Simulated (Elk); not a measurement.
Compton profiles of Mg$_{2}$Si (Fm-3m)

```yaml
crystal:
  lattice:
    - [0.00000, 3.19550, 3.19550]
    - [3.19550, 0.00000, 3.19550]
    - [3.19550, 3.19550, 0.00000]
  atoms:
    - { symbol: Mg, position: [0.25000, 0.25000, 0.25000] }
    - { symbol: Mg, position: [0.75000, 0.75000, 0.75000] }
    - { symbol: Si, position: [0.00000, 0.00000, 0.00000] }
```

Level of theory, where no other is named: LDA, all-electron APW+lo in Elk 11.2.3 with local patches, scalar-relativistic. k mesh 6×6×6, Fermi-Dirac smearing of 0.027 eV, RKmax 7.5. Cell and positions are as listed in the database, not relaxed.

The momentum density of the 24 electrons in bands (cores left out) is summed up to 8 bohr⁻¹ and integrated over planes: J(p) = ∬ ρ(p) d²p⊥, in electrons a cell per bohr⁻¹, impulse approximation, no correlation correction.

(1) What are the directional profiles (Cartesian directions)?

(2) How many electrons have |p| along the first direction under 4 bohr⁻¹, and how large is the anisotropy?

Results:

(1) 

```json
{"p (bohr⁻¹)": "0.00", "J[100]": "10.007", "J[110]": "10.184", "J[111]": "10.013"}
{"p (bohr⁻¹)": "0.25", "J[100]": "9.633", "J[110]": "9.500", "J[111]": "9.574"}
{"p (bohr⁻¹)": "0.50", "J[100]": "7.603", "J[110]": "7.534", "J[111]": "7.729"}
{"p (bohr⁻¹)": "0.75", "J[100]": "4.845", "J[110]": "5.056", "J[111]": "4.834"}
{"p (bohr⁻¹)": "1.00", "J[100]": "3.391", "J[110]": "3.313", "J[111]": "3.366"}
{"p (bohr⁻¹)": "1.25", "J[100]": "2.832", "J[110]": "2.823", "J[111]": "2.826"}
{"p (bohr⁻¹)": "1.50", "J[100]": "2.389", "J[110]": "2.393", "J[111]": "2.398"}
{"p (bohr⁻¹)": "1.75", "J[100]": "2.002", "J[110]": "2.011", "J[111]": "2.007"}
{"p (bohr⁻¹)": "2.00", "J[100]": "1.669", "J[110]": "1.674", "J[111]": "1.653"}
{"p (bohr⁻¹)": "2.25", "J[100]": "1.381", "J[110]": "1.373", "J[111]": "1.366"}
{"p (bohr⁻¹)": "2.50", "J[100]": "1.127", "J[110]": "1.120", "J[111]": "1.122"}
{"p (bohr⁻¹)": "2.75", "J[100]": "0.909", "J[110]": "0.912", "J[111]": "0.922"}
{"p (bohr⁻¹)": "3.00", "J[100]": "0.734", "J[110]": "0.738", "J[111]": "0.747"}
{"p (bohr⁻¹)": "3.25", "J[100]": "0.598", "J[110]": "0.597", "J[111]": "0.592"}
{"p (bohr⁻¹)": "3.50", "J[100]": "0.488", "J[110]": "0.486", "J[111]": "0.478"}
{"p (bohr⁻¹)": "3.75", "J[100]": "0.396", "J[110]": "0.396", "J[111]": "0.392"}
{"p (bohr⁻¹)": "4.00", "J[100]": "0.320", "J[110]": "0.321", "J[111]": "0.325"}
```

(2) Twice the area under J[100] is 22.58 (the cutoff trims the planes, and the coarse grid in p adds an error of a per cent or so) of 24; the rest lies at higher momentum, in the tails that orthogonality to the cores and any tightly bound shells give, or beyond the cutoff. Against J[100], the largest difference is J[110] − J[100] near p = 0.75, 0.211, or 2.1 % of J(0).

Caveats: the listed cell is idealised, measured hot or off later refinements; this read-out of Elk was held against a second program or published values on a few crystals only; momentum cutoff trims the tails of tight shells.

The Elk run behind this (3 atoms in its input, one SCF iteration) took 46 s of wall time on 2 threads of Arm Neoverse V1. The command was `OMP_NUM_THREADS=2 elk`. The host was shared with other jobs.
